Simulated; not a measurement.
# PbSe (Clausthalite) (Fm-3m): notebook

The runs below take PbSe (Clausthalite) through band structure, single point, equation of state, with rPW86-PBE, PBE, LDA.

Everything below comes from runs of the program. Logs are shortened: lines on timing, memory, paths and dates and some standing lists are left out, and cuts for length are marked.

**Experimental background.**

From a printed reference work, monograph, for a bulk crystal of PbSe at 300 K: band gap 0.28 eV (direct).

The runs below are set against these values where they give the same quantity.

**1. Starting point**

Symmetry: Fm-3m, No. 225, cubic system. The conventional cell has a = 6.121 Å, b = 6.121 Å, c = 6.121 Å, α = 90.00°, β = 90.00°, γ = 90.00°. Pb (site symmetry m-3m) has 6 Se at 3.06 Å as nearest neighbours. Se (site symmetry m-3m) has 6 Pb at 3.06 Å as nearest neighbours.

**2. Band structure, rPW86-PBE**

The input, input.yaml:

```yaml
crystal:
  lattice:
    - [0.0, 3.06065, 3.06065]
    - [3.06065, 0.0, 3.06065]
    - [3.06065, 3.06065, 0.0]
  atoms:
    - { symbol: Pb, position: [0.0, 0.0, 0.0] }
    - { symbol: Se, position: [0.5, 0.5, 0.5] }
hamiltonian:
  xc: { exchange: rpw86, correlation: pbe }
  pseudopotentials: { kind: paw }
kpoints:
  mp_grid: { grid: [8, 8, 8] }
  band_path:
    path:
      - [[0.0, 0.0, 0.0], [0.5, 0.0, 0.5], [0.5, 0.25, 0.75], [0.375, 0.375, 0.75], [0.0, 0.0, 0.0], [0.5, 0.5, 0.5], [0.625, 0.25, 0.625], [0.5, 0.25, 0.75], [0.5, 0.5, 0.5], [0.375, 0.375, 0.75]]
      - [[0.625, 0.25, 0.625], [0.5, 0.0, 0.5]]
    npoints: 14
scf:
  occupations: { method: fermi_dirac, width: 0.05 }
  n_extra_bands: 6
output:
  forces: true
  stress: true
  eigenvalues: true
  fatbands: false
  write_density: true
  write_potential: true
  elf: true
  volumetric_format: npy
```

Potentials or basis: built-in PAW.

Launch:

```
> dft run input.yaml --threads 2 --pin off --max-ram 5120MiB --backend cpu --events-out ev --progress --plain --runs-dir out
```

The log of the run:

```text
Warning: RAYON_NUM_THREADS=2 ignored (pool sized by the plan → 2); use --threads N
scf.n_extra_bands = 6 over 15 filled bands (N_el = 30.0): the run solves 21 bands
Engine: dft, aarch64-unknown-linux-gnu
Pseudopotentials: kind: paw
Pseudopotential: Pb, paw, valence charge 14, recommended cutoff 420 eV (normal), Pb.paw
Pseudopotential: Se, paw, valence charge 16, recommended cutoff 420 eV (normal), Se.paw
Functional definition: unnamed
  exchange = rpw86_x
  correlation = pbe_c
Crystal: 2 atoms, lattice volume = 57.342 Å³
Basis set: ecut = 420 eV, 1139 PW (Γ), exchange–correlation on 60×60×60 points (8 copies of the dense FFT grid, shifted against one another)
Bands: 21, of which v1, the nominal top of the filled ones, is band 15 counted from 1 (14 counted from 0)
Symmetry: 48 space group operations
Space group: Fm-3m (ITA 225), of the structure as read, at distance tolerance 3.9e-5 Å
k-points: 29 of 512
Non-local potential: Pb, projectors of the file, l = 0: 2, l = 1: 2, l = 2: 2, l = 3: 2
Non-local potential: Se, projectors of the file, l = 0: 2, l = 1: 2, l = 2: 3, l = 3: 1
PAW form: soft (Blöchl's): semilocal exchange-correlation on the pseudo side does not see the compensation charge
PAW frozen core: Pb, regenerated for the run's functional, and the local potential with it (the file was generated under x = pbe(κ = 0.804, μ = 0.2195149727645171), c = pbe(β = 0.06672455060314922))
PAW frozen core: Se, regenerated for the run's functional, and the local potential with it (the file was generated under x = pbe(κ = 0.804, μ = 0.2195149727645171), c = pbe(β = 0.06672455060314922))
PAW one-centre angular grid: Pb, 590 points (default); XC on 96 Gauss nodes
PAW one-centre angular grid: Se, 590 points (default); XC on 64 Gauss nodes
Initial density: superposition of atomic densities (neutral atoms: chi_scale 0, normalization atom), corrected by the library's trained network
Initial wavefunctions: pseudopotential atomic-orbital guess
Functional: x = rpw86, c = pbe(β = 0.06672455060314922)
SCF iter   1: F=—  HF=-17494.216895 eV  |F-HF|=—  |Δ(HF+E_count)|=         —  Δρ=5.58e-3  dr2=1.70e-2  ethr=1.77e-3  ⟨swp⟩=6.2  Hψ=3161  notcnv=0  defer=1
preconditioner: auto → none  [insulator: Δε(μ)=0.318 eV  Ē_g=17.110 eV  σ=0.050 eV  W_gap=0.92  n_scr=14 (ndim 8)  ℏωp=21.9 eV  f_vac=0.019  D(μ)=0.02/eV (n_scr^D=0)  ε∞_Penn≈2.6]
SCF iter   2: F=—  HF=-17494.209450 eV  |F-HF|=—  |Δ(HF+E_count)|=   7.44e-3  Δρ=1.23e-3  dr2=1.68e-3  ethr=5.66e-5  ⟨swp⟩=2.1  Hψ=1262  notcnv=0  defer=45
SCF iter   3: F=—  HF=-17494.208704 eV  |F-HF|=—  |Δ(HF+E_count)|=   7.46e-4  Δρ=7.63e-4  dr2=2.74e-4  ethr=5.61e-6  ⟨swp⟩=2.0  Hψ=1076  notcnv=0  defer=45
SCF iter   4: F=—  HF=-17494.208611 eV  |F-HF|=—  |Δ(HF+E_count)|=   9.33e-5  Δρ=3.13e-4  dr2=3.71e-5  ethr=9.12e-7  ⟨swp⟩=2.0  Hψ=671  notcnv=0  defer=45
SCF iter   5: F=—  HF=-17494.208589 eV  |F-HF|=—  |Δ(HF+E_count)|=   2.17e-5  Δρ=6.49e-5  dr2=1.55e-6  ethr=1.24e-7  ⟨swp⟩=2.4  Hψ=1043  notcnv=0  defer=45
SCF iter   6: F=-17494.208589 eV  HF=-17494.208589 eV  |F-HF|=3.39e-8  |Δ(HF+E_count)|=   3.98e-7  Δρ=8.13e-6  dr2=1.87e-8  ethr=3.33e-10  ⟨swp⟩=10.3  Hψ=4169  notcnv=0
SCF 1 converged in 6 iterations: F = -17494.208589 eV  dr2 = 1.87e-8
NSCF: frozen V_eff on 142 k-points
SCF converged after 6 iterations
Free energy (F): -17494.208589 eV
Harris-Foulkes:  -17494.208589 eV  (|F-HF|=3.39e-8)
Internal energy: -17494.208249 eV  (E = F + TS)
E sigma→0 (E₀):  -17494.208419 eV
Entropy (-TS):   -0.000340 eV (-0.170 meV/atom)
Fermi energy:    9.294407 eV
--- Per-component energies (eV) ---
  E_band       = -419.515765
  E_kinetic    = 407.772136
  E_local      = -3519.288638  (includes V_loc(G=0)·N_el)
  E_nonlocal   = -255.014334
  E_hartree    = 1643.995769
  E_xc         = -329.557258
  E_vxc        = -231.745045  (∫ρ·V_xc dr)
  E_paw        = -12429.747641  (= ΣΔE_a)
  E_vpaw       = -109.231490  (= ΣTr[D̂ρ^β])
  E_aug_tail   = -0.000503  (compensation charges beyond the density's cutoff)
  E_ewald      = -3011.707258
  E_core_change = -0.660521  (= ΣΔE_core)
  E_smearing   = -0.000340  (= −TS)
  E_closure    = -0.000000  (closes the sum)
  Σ components = -17494.208589   (vs F -17494.208589, Δ=0.00e0)
--- Forces (eV/Å), atoms counted from 1 ---
  atom   1  Pb    -0.00000000     0.00000000    -0.00000000
  atom   2  Se    -0.00000000     0.00000000     0.00000000
  max |Σ_I F_I| component: 4.08e-30 eV/Å
--- Stress (GPa, compression-positive) ---
        5.444570      -0.000000      -0.000000
       -0.000000       5.444570       0.000000
        0.000000      -0.000000       5.444570
  P = ⅓ Tr σ = 5.4446 GPa (54.446 kbar)
--- Band table (eV; the first three rows and the last of 29) ---
  k-point 0: bands = ["-37.8831", "-37.8831", "-37.8804", "-37.8804", "-37.8804", "-7.6723", "-7.6723", "-7.6723", "-7.6716", "-7.6716", "-4.4907", "2.7621", "7.2740", "7.2740", "7.2740", "13.7682", "13.7682", "13.7682", "15.7753", "15.7753", "15.7753"]
  k-point 1: bands = ["-37.8831", "-37.8831", "-37.8803", "-37.8803", "-37.8803", "-7.6753", "-7.6753", "-7.6717", "-7.6673", "-7.6673", "-4.3741", "2.3789", "7.3165", "7.3165", "7.5447", "12.7597", "13.1226", "13.1226", "15.5954", "16.1126", "16.1126"]
  k-point 2: bands = ["-37.8831", "-37.8831", "-37.8803", "-37.8803", "-37.8803", "-7.6840", "-7.6840", "-7.6705", "-7.6557", "-7.6557", "-4.0549", "1.5286", "7.4403", "7.4403", "8.0958", "11.3001", "12.0237", "12.0237", "15.7893", "16.9732", "16.9732"]
  k-point 28: bands = ["-37.8831", "-37.8831", "-37.8803", "-37.8803", "-37.8802", "-7.7649", "-7.6723", "-7.6599", "-7.6599", "-7.6275", "-3.0542", "1.0959", "4.9476", "4.9476", "8.3598", "10.9934", "14.1052", "14.1052", "16.8994", "16.8994", "21.0356"]
```

rho_z.tsv:

```text
# z_ang	rho[e/angstrom^3]
# format = dft-planar-average/11
# lattice	0.000000000	3.060650000	3.060650000
# lattice	3.060650000	0.000000000	3.060650000
# lattice	3.060650000	3.060650000	0.000000000
# sites	2
# site	82	0.000000000	0.000000000	0.000000000
# site	34	3.060650000	3.060650000	3.060650000
0.000000	7.124680e-1
0.144280	6.871768e-1
0.288561	6.190019e-1
0.432841	5.268293e-1
0.577122	4.308827e-1
0.721402	3.465370e-1
[... 22 lines left out ...]
4.039852	6.190019e-1
4.184132	6.871768e-1
```

It took 2.9 s on 2 threads of Arm Neoverse V1, shared host; peak memory 0.36 GiB.

Results:

```yaml
Free_energy: -17494.2086 eV
Pressure: 5.4 GPa
Band_gap_on_the_k_mesh: 0.28 eV, direct
Band_gap_along_the_path: 0.28 eV, direct
```

Levels at the corners of the path, in eV from the valence-band top:
```csv
point,band 11,band 12,band 13,band 14,band 15,band 16,band 17,band 18,band 19,band 20
Γ,-13.64,-6.39,-1.88,-1.88,-1.88,4.61,4.61,4.61,6.62,6.62
X,-12.23,-7.44,-4.95,-3.22,-3.22,3.82,5.52,5.52,5.99,11.42
W,-12.21,-8.06,-4.21,-4.21,-0.79,1.84,4.95,4.95,7.75,7.75
K,-12.25,-8.08,-4.55,-2.72,-2.39,3.38,3.96,5.40,5.90,10.20
Γ,-13.64,-6.39,-1.88,-1.88,-1.88,4.61,4.61,4.61,6.62,6.62
L,-12.60,-8.83,-1.46,-1.46,0.00,0.28,1.66,1.66,8.65,10.23
U,-12.25,-8.08,-4.55,-2.72,-2.39,3.38,3.96,5.40,5.90,10.20
W,-12.21,-8.06,-4.21,-4.21,-0.79,1.84,4.95,4.95,7.75,7.75
L,-12.60,-8.83,-1.46,-1.46,0.00,0.28,1.66,1.66,8.65,10.23
K,-12.25,-8.08,-4.55,-2.72,-2.39,3.38,3.96,5.40,5.90,10.20
U,-12.25,-8.08,-4.55,-2.72,-2.39,3.38,3.96,5.40,5.90,10.20
X,-12.23,-7.44,-4.95,-3.22,-3.22,3.82,5.52,5.52,5.99,11.42
```

Caveat: spin-orbit coupling is left out, which as a rule narrows the gap of such compounds by several tenths of an eV; the PAW data sets come from PBE, with cores solved anew for the run's functional, which leaves a small shift of forces and pressure.

**3. Band structure, PBE**

Changes to input.yaml since step 2:

```diff
@@ -9,4 +9,4 @@
 hamiltonian:
-  xc: { exchange: rpw86, correlation: pbe }
-  pseudopotentials: { kind: paw }
+  xc: pbe
+  pseudopotentials: { kind: paw, core: large }
 kpoints:
@@ -26,5 +26 @@
   fatbands: false
-  write_density: true
-  write_potential: true
-  elf: true
-  volumetric_format: npy
```

Potentials or basis: built-in PAW large core.

Launch:

```
> dft run input.yaml --threads 2 --pin off --max-ram 5120MiB --backend cpu --events-out ev --progress --plain --runs-dir out
```

The log of the run:

```text
Warning: RAYON_NUM_THREADS=2 ignored (pool sized by the plan → 2); use --threads N
scf.n_extra_bands = 6 over 10 filled bands (N_el = 20.0): the run solves 16 bands
[... 3 set-up lines as earlier in the session ...]
Pseudopotential: Se, paw, valence charge 6, recommended cutoff 420 eV (normal), Se.paw#standard-large-core
Functional definition: PBE
  parameter kappa = 0.804
  parameter beta = 0.06672455060314922
  exchange = pbe_x(kappa = kappa, mu = beta*pi^2/3)
  correlation = pbe_c(beta = beta)
Crystal: 2 atoms, lattice volume = 57.342 Å³
Basis set: ecut = 420 eV, 1139 PW (Γ), exchange–correlation on 60×60×60 points (8 copies of the dense FFT grid, shifted against one another)
Bands: 16, of which v1, the nominal top of the filled ones, is band 10 counted from 1 (9 counted from 0)
[... 2 set-up lines as earlier in the session ...]
k-points: 29 of 512
[... 1 set-up line as earlier in the session ...]
Non-local potential: Se, projectors of the file, l = 0: 2, l = 1: 2, l = 2: 2
[... 1 set-up line as earlier in the session ...]
PAW one-centre angular grid: Pb, 590 points (default); XC on 64 Gauss nodes
PAW one-centre angular grid: Se, 110 points (default); XC on 64 Gauss nodes
Initial density: superposition of atomic densities (chi_scale 0.1, normalization cell, long waves kept (reshape's long-wave potential 0.00 eV rms))
[... 1 set-up line as earlier in the session ...]
Functional: x = pbe(κ = 0.804, μ = 0.2195149727645171), c = pbe(β = 0.06672455060314922)
SCF iter   1: F=—  HF=-14485.910753 eV  |F-HF|=—  |Δ(HF+E_count)|=         —  Δρ=2.34e-2  dr2=6.46e-1  ethr=3.10e-3  ⟨swp⟩=7.1  Hψ=2816  notcnv=0  defer=1
preconditioner: auto → none  [insulator: Δε(μ)=0.532 eV  Ē_g=16.990 eV  σ=0.050 eV  W_gap=0.99  n_scr=14 (ndim 8)  ℏωp=21.9 eV  f_vac=0.000  D(μ)=0.00/eV (n_scr^D=0)  ε∞_Penn≈2.7]
SCF iter   2: F=—  HF=-14485.767764 eV  |F-HF|=—  |Δ(HF+E_count)|=   1.43e-1  Δρ=1.13e-2  dr2=1.32e-1  ethr=3.10e-3  ⟨swp⟩=2.0  Hψ=793  notcnv=0  defer=31
SCF iter   3: F=—  HF=-14485.736889 eV  |F-HF|=—  |Δ(HF+E_count)|=   3.09e-2  Δρ=1.24e-3  dr2=6.35e-4  ethr=6.59e-4  ⟨swp⟩=2.6  Hψ=664  notcnv=0  defer=47
SCF iter   4: F=—  HF=-14485.736823 eV  |F-HF|=—  |Δ(HF+E_count)|=   6.63e-5  Δρ=3.97e-4  dr2=8.59e-5  ethr=3.17e-6  ⟨swp⟩=2.7  Hψ=1032  notcnv=0  defer=46
SCF iter   5: F=—  HF=-14485.736828 eV  |F-HF|=—  |Δ(HF+E_count)|=   4.88e-6  Δρ=9.75e-5  dr2=1.90e-6  ethr=4.30e-7  ⟨swp⟩=2.1  Hψ=711  notcnv=0  defer=46
SCF iter   6: F=-14485.736835 eV  HF=-14485.736835 eV  |F-HF|=8.06e-9  |Δ(HF+E_count)|=   6.77e-6  Δρ=1.04e-5  dr2=7.23e-8  ethr=5.00e-10  ⟨swp⟩=12.5  Hψ=3059  notcnv=0
SCF 1 converged in 6 iterations: F = -14485.736835 eV  dr2 = 7.23e-8
NSCF: frozen V_eff on 142 k-points
SCF converged after 6 iterations
Free energy (F): -14485.736835 eV
Harris-Foulkes:  -14485.736835 eV  (|F-HF|=8.06e-9)
Internal energy: -14485.736513 eV  (E = F + TS)
E sigma→0 (E₀):  -14485.736674 eV
Entropy (-TS):   -0.000322 eV (-0.161 meV/atom)
Fermi energy:    8.200294 eV
--- Per-component energies (eV) ---
  E_band       = -62.742922
  E_kinetic    = 388.382065
  E_local      = -1282.412002  (includes V_loc(G=0)·N_el)
  E_nonlocal   = 403.521921
  E_hartree    = 491.215613
  E_xc         = -411.939167
  E_vxc        = -214.887060  (∫ρ·V_xc dr)
  E_paw        = -12608.072455  (= ΣΔE_a)
  E_vpaw       = -339.783896  (= ΣTr[D̂ρ^β])
  E_aug_tail   = 0.000052  (compensation charges beyond the density's cutoff)
  E_ewald      = -1466.432539
  E_smearing   = -0.000322  (= −TS)
  E_closure    = 0.000000  (closes the sum)
  Σ components = -14485.736835   (vs F -14485.736835, Δ=0.00e0)
--- Forces (eV/Å), atoms counted from 1 ---
  atom   1  Pb    -0.00000000     0.00000000     0.00000000
  atom   2  Se     0.00000000    -0.00000000    -0.00000000
  max |Σ_I F_I| component: 1.41e-29 eV/Å
--- Stress (GPa, compression-positive) ---
        2.417435      -0.000000      -0.000000
       -0.000000       2.417435      -0.000000
       -0.000000      -0.000000       2.417435
  P = ⅓ Tr σ = 2.4174 GPa (24.174 kbar)
--- Band table (eV; the first three rows and the last of 29) ---
  k-point 0: bands = ["-8.7925", "-8.7925", "-8.7925", "-8.7889", "-8.7889", "-5.5430", "1.7595", "6.1687", "6.1687", "6.1687", "12.7616", "12.7616", "12.7616", "14.5696", "14.5696", "14.5696"]
  k-point 1: bands = ["-8.7934", "-8.7934", "-8.7919", "-8.7868", "-8.7868", "-5.4248", "1.3631", "6.2097", "6.2097", "6.4472", "11.7003", "12.0857", "12.0857", "14.3889", "14.9131", "14.9131"]
  k-point 2: bands = ["-8.8018", "-8.8018", "-8.7907", "-8.7754", "-8.7754", "-5.1003", "0.4896", "6.3296", "6.3296", "7.0055", "10.2145", "10.9627", "10.9627", "14.5814", "15.7788", "15.7788"]
  k-point 28: bands = ["-8.8802", "-8.7893", "-8.7801", "-8.7801", "-8.7477", "-4.0791", "0.0431", "3.8171", "3.8171", "7.2557", "9.9414", "12.9974", "12.9974", "15.7790", "15.7790", "19.8731"]
```

It took 2.2 s on 2 threads of Arm Neoverse V1, shared host; peak memory 0.32 GiB.

What came out:

- Free energy: -14485.7368 eV
- Pressure: 2.4 GPa
- Band gap on the k mesh: 0.29 eV, direct
- Band gap along the path: 0.29 eV, direct

Levels at the corners of the path, in eV from the valence-band top:
```csv
point,band 7,band 8,band 9,band 10,band 11,band 12,band 13,band 14
Γ,-6.30,-1.89,-1.89,-1.89,4.71,4.71,4.71,6.51
X,-7.38,-4.99,-3.24,-3.24,3.69,5.60,5.60,6.04
W,-8.01,-4.24,-4.24,-0.80,1.89,4.94,4.94,7.72
K,-8.04,-4.59,-2.74,-2.40,3.39,4.01,5.43,5.82
Γ,-6.30,-1.89,-1.89,-1.89,4.71,4.71,4.71,6.51
L,-8.80,-1.48,-1.48,0.00,0.29,1.69,1.69,8.54
U,-8.04,-4.59,-2.74,-2.40,3.39,4.01,5.43,5.82
W,-8.01,-4.24,-4.24,-0.80,1.89,4.94,4.94,7.72
L,-8.80,-1.48,-1.48,0.00,0.29,1.69,1.69,8.54
K,-8.04,-4.59,-2.74,-2.40,3.39,4.01,5.43,5.82
U,-8.04,-4.59,-2.74,-2.40,3.39,4.01,5.43,5.82
X,-7.38,-4.99,-3.24,-3.24,3.69,5.60,5.60,6.04
```

Caveat: spin-orbit coupling is left out, which as a rule narrows the gap of such compounds by several tenths of an eV; this set keeps more shells in the core, which shifts pressures and gaps.

**4. Single point, LDA, 26.95 Å³/atom (volume scaled by 0.94)**

The input, input.yaml:

```yaml
crystal:
  lattice:
    - [0.0, 2.9981702236, 2.9981702236]
    - [2.9981702236, 0.0, 2.9981702236]
    - [2.9981702236, 2.9981702236, 0.0]
  atoms:
    - { symbol: Pb, position: [0.0, 0.0, 0.0] }
    - { symbol: Se, position: [0.5, 0.5, 0.5] }
hamiltonian:
  xc: lda
  pseudopotentials: { kind: paw, xc_functional: lda, accuracy: standard }
kpoints:
  mp_grid: { grid: [8, 8, 8] }
scf:
  occupations: { method: fermi_dirac, width: 0.05 }
output:
  forces: true
  stress: true
  eigenvalues: true
```

Potentials or basis: JTH PAW LDA.

Launch:

```
> dft run input.yaml --threads 2 --pin off --max-ram 5120MiB --backend cpu --events-out ev --progress --plain --runs-dir out
```

Run time: 4 s. Hardware: 2 threads of Arm Neoverse V1, shared host; peak memory 0.61 GiB.

Results (log left out):

| Quantity | Value |
| --- | --- |
| Free energy | -14030.3835 eV |
| Pressure | 1.3 GPa |
| Band gap on the k mesh | 0.04 eV, direct |

Caveat: spin-orbit coupling is left out, which as a rule narrows the gap of such compounds by several tenths of an eV.

**5. Single point, LDA, 27.52 Å³/atom (volume scaled by 0.96)**

Changes to input.yaml since step 4:

```diff
@@ -2,5 +2,5 @@
   lattice:
-    - [0.0, 2.9981702236, 2.9981702236]
-    - [2.9981702236, 0.0, 2.9981702236]
-    - [2.9981702236, 2.9981702236, 0.0]
+    - [0.0, 3.0192847941, 3.0192847941]
+    - [3.0192847941, 0.0, 3.0192847941]
+    - [3.0192847941, 3.0192847941, 0.0]
   atoms:
```

Launch:

```
> dft run input.yaml --threads 2 --pin off --max-ram 5120MiB --backend cpu --events-out ev --progress --plain --runs-dir out
```

It took 4.9 s on 2 threads of Arm Neoverse V1, shared host; peak memory 0.61 GiB.

It converged, with:

| Item | Value |
| --- | --- |
| Free energy | -14030.3882 eV |
| Pressure | 0.0 GPa |
| Band gap on the k mesh | 0.04 eV, direct |

Caveat: spin-orbit coupling is left out, which as a rule narrows the gap of such compounds by several tenths of an eV.

**6. Single point, LDA, 28.10 Å³/atom (volume scaled by 0.98)**

Changes to input.yaml since step 5:

```diff
@@ -2,5 +2,5 @@
   lattice:
-    - [0.0, 3.0192847941, 3.0192847941]
-    - [3.0192847941, 0.0, 3.0192847941]
-    - [3.0192847941, 3.0192847941, 0.0]
+    - [0.0, 3.0401081059, 3.0401081059]
+    - [3.0401081059, 0.0, 3.0401081059]
+    - [3.0401081059, 3.0401081059, 0.0]
   atoms:
```

Potentials or basis: JTH PAW LDA.

Launch:

```
> dft run input.yaml --threads 2 --pin off --max-ram 5120MiB --backend cpu --events-out ev --progress --plain --runs-dir out
```

Run time: 4.7 s. Hardware: 2 threads of Arm Neoverse V1, shared host; peak memory 0.61 GiB.

The run converged. Its results:

```yaml
Free_energy: -14030.3844 eV
Pressure: -1.1 GPa
Band_gap_on_the_k_mesh: 0.11 eV, direct
```

Caveat: spin-orbit coupling is left out, which as a rule narrows the gap of such compounds by several tenths of an eV.

**7. Single point, LDA, 28.67 Å³/atom**

Changes to input.yaml since step 6:

```diff
@@ -2,5 +2,5 @@
   lattice:
-    - [0.0, 3.0401081059, 3.0401081059]
-    - [3.0401081059, 0.0, 3.0401081059]
-    - [3.0401081059, 3.0401081059, 0.0]
+    - [0.0, 3.06065, 3.06065]
+    - [3.06065, 0.0, 3.06065]
+    - [3.06065, 3.06065, 0.0]
   atoms:
```

Launch:

```
> dft run input.yaml --threads 2 --pin off --max-ram 5120MiB --backend cpu --events-out ev --progress --plain --runs-dir out
```

Wall time 4.9 s (2 threads of Arm Neoverse V1, shared host); peak memory 0.62 GiB.

It converged, with:

- Free energy: -14030.3729 eV
- Pressure: -2.1 GPa
- Band gap on the k mesh: 0.18 eV, direct

Caveat: spin-orbit coupling is left out, which as a rule narrows the gap of such compounds by several tenths of an eV.

**8. Single point, LDA, 29.24 Å³/atom (volume scaled by 1.02)**

Changes to input.yaml since step 7:

```diff
@@ -2,5 +2,5 @@
   lattice:
-    - [0.0, 3.06065, 3.06065]
-    - [3.06065, 0.0, 3.06065]
-    - [3.06065, 3.06065, 0.0]
+    - [0.0, 3.080919796, 3.080919796]
+    - [3.080919796, 0.0, 3.080919796]
+    - [3.080919796, 3.080919796, 0.0]
   atoms:
@@ -19 +19,5 @@
   eigenvalues: true
+  write_density: true
+  write_potential: true
+  elf: true
+  volumetric_format: npy
```

Launch:

```
> dft run input.yaml --threads 2 --pin off --max-ram 5120MiB --backend cpu --events-out ev --progress --plain --runs-dir out
```

Run time: 6.8 s. Hardware: 2 threads of Arm Neoverse V1, shared host; peak memory 0.64 GiB.

Results (log left out):

```
Free energy            : -14030.3545 eV
Pressure               : -3.0 GPa
Band gap on the k mesh : 0.24 eV, direct
```

Caveat: spin-orbit coupling is left out, which as a rule narrows the gap of such compounds by several tenths of an eV.

(Continued in part 2 of 2.)
